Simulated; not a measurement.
## TlCNO: ab initio molecular dynamics

These are results of an electronic-structure code, DFT PBE+D3(BJ), scalar-relativistic, plane waves, PAW, not measurements. The runs took a 420 eV cutoff, a shifted (0.5, 0.5, 0.5 steps) 2×2×2 mesh and Fermi–Dirac smearing (0.1 eV). The mesh is coarse. Spin–orbit coupling is left out, which can shift energies with elements as heavy as these. No spin polarisation.

16 atoms, starting at 1.04 times the perfect crystal's volume (space group Ima2, the cell as given, not relaxed at this level); constant energy, velocities drawn at 1200 K, fixed cell; 102 steps of 2 fs. The run is short and not equilibrated.

First frame:

```
CELL_PARAMETERS angstrom
0.00000 6.41660 0.00000
0.00000 0.00000 6.42673
7.50010 0.00000 0.00000
ATOMIC_POSITIONS crystal
Tl 0.00000 0.24387 0.00000
Tl 0.50000 0.74387 0.50000
Tl 0.00000 0.24387 0.50000
Tl 0.50000 0.74387 0.00000
C 0.49754 0.25231 0.75000
C 0.99754 0.75231 0.25000
C 0.50246 0.25231 0.25000
C 0.00246 0.75230 0.75000
N 0.36471 0.38779 0.75000
N 0.86471 0.88779 0.25000
N 0.13530 0.88779 0.75000
N 0.63530 0.38779 0.25000
O 0.13520 0.61604 0.25000
O 0.63520 0.11604 0.75000
O 0.36480 0.11604 0.25000
O 0.86480 0.61604 0.75000
```

```yaml
Mean_temperature_over_the_second_half: 560 K
Mean_pressure_over_the_second_half_kinetic_part_included: 1.2 GPa
Mean_potential_energy_above_the_perfect_crystal_as_given_at_volume_ratio_1;_besides_heat_the_difference_comes_from_the_volume_4_%_larger_and_the_crystal's_own_forces_of_up_to_0.48_eV/Å_and_pressure_of_2.1_GPa;_its_own_run_had_another_smearing_without_effect_beside_its_gap: 75 meV/atom
Drift_of_the_conserved_energy_over_the_run: 1 meV/atom
Mean-square_drift_of_C_from_first_to_last_step_mean_shift_of_all_atoms_removed: 0.09 Å²
Mean-square_drift_of_N_from_first_to_last_step_mean_shift_of_all_atoms_removed: 0.41 Å²
Mean-square_drift_of_O_from_first_to_last_step_mean_shift_of_all_atoms_removed: 0.23 Å²
Mean-square_drift_of_Tl_from_first_to_last_step_mean_shift_of_all_atoms_removed: 0.04 Å²
```

Pair distribution functions g(r), second half of the run, up to half the cell's height:

| r (Å) | C-N | C-O | N-N | N-O |
| --- | --- | --- | --- | --- |
| 1.05 | 0.0 | 0.0 | 0.0 | 0.0 |
| 1.15 | 21.3 | 8.4 | 0.0 | 0.0 |
| 1.25 | 21.3 | 31.7 | 0.0 | 0.0 |
| 1.35 | 0.0 | 0.5 | 0.0 | 0.0 |
| 1.45 | 0.0 | 0.0 | 0.0 | 0.0 |
| 1.55 | 0.0 | 0.0 | 0.0 | 0.0 |
| 1.65 | 0.0 | 0.0 | 0.0 | 0.0 |
| 1.75 | 0.0 | 0.0 | 0.0 | 0.0 |
| 1.85 | 0.0 | 0.0 | 0.0 | 0.0 |
| 1.95 | 0.0 | 0.0 | 0.0 | 0.0 |
| 2.05 | 0.0 | 0.0 | 0.0 | 0.0 |
| 2.15 | 0.0 | 0.0 | 0.0 | 0.0 |
| 2.25 | 0.0 | 0.0 | 0.0 | 0.2 |
| 2.35 | 0.0 | 0.0 | 0.0 | 1.4 |
| 2.45 | 0.0 | 0.0 | 0.0 | 8.7 |
| 2.55 | 0.0 | 0.0 | 0.0 | 0.1 |
| 2.65 | 0.0 | 0.0 | 0.0 | 0.0 |
| 2.75 | 0.0 | 0.0 | 0.0 | 0.0 |
| 2.85 | 0.4 | 0.0 | 0.0 | 0.0 |
| 2.95 | 0.6 | 0.7 | 0.0 | 0.4 |
| 3.05 | 0.8 | 1.2 | 0.6 | 0.7 |
| 3.15 | 0.9 | 1.2 | 1.7 | 2.0 |

Along the run (potential energy from its first value; pressure with the kinetic part):

```
t (fs) T (K)  ΔE_pot (meV/atom) P (GPa)
   0.0   1200                0.0     -0.6
   8.0   1004               23.9      1.2
  16.0    826               45.6      4.9
  24.0    907               35.5      2.0
  32.0    653               66.9     -1.0
  40.0    527               81.7      3.5
  48.0    370              101.5      3.6
  56.0    434               93.6     -0.3
  64.0    377              100.5      1.1
  72.0    229              119.1      4.8
  80.0    412               96.8      0.2
  88.0    390              100.1     -0.3
  96.0    500               85.9      2.5
 104.0    417               96.4      2.2
 112.0    532               82.6     -1.0
 120.0    714               59.9      1.2
 128.0    555               79.4      1.9
 136.0    584               75.6     -0.2
 144.0    744               56.0      0.4
 152.0    702               60.7      2.3
 160.0    475               88.6      2.0
 168.0    590               74.3      1.8
 176.0    664               65.1      1.8
 184.0    422               94.8      0.4
 192.0    396               97.8      1.9
 200.0    568               76.9      0.9
```

Wall time of the runs with 16 atoms in the input: PBE+D3(BJ) single point, 1.2 s; PBE+D3(BJ) dynamics run, 1.7 min. They ran on 4 threads (processor not recorded). Launch command: `dft run input.yaml --threads 4 --pin off --max-ram 5120MiB --backend cpu --events-out ev --progress --plain --runs-dir out`. Each time covers all that its run computed. The program was a development build.
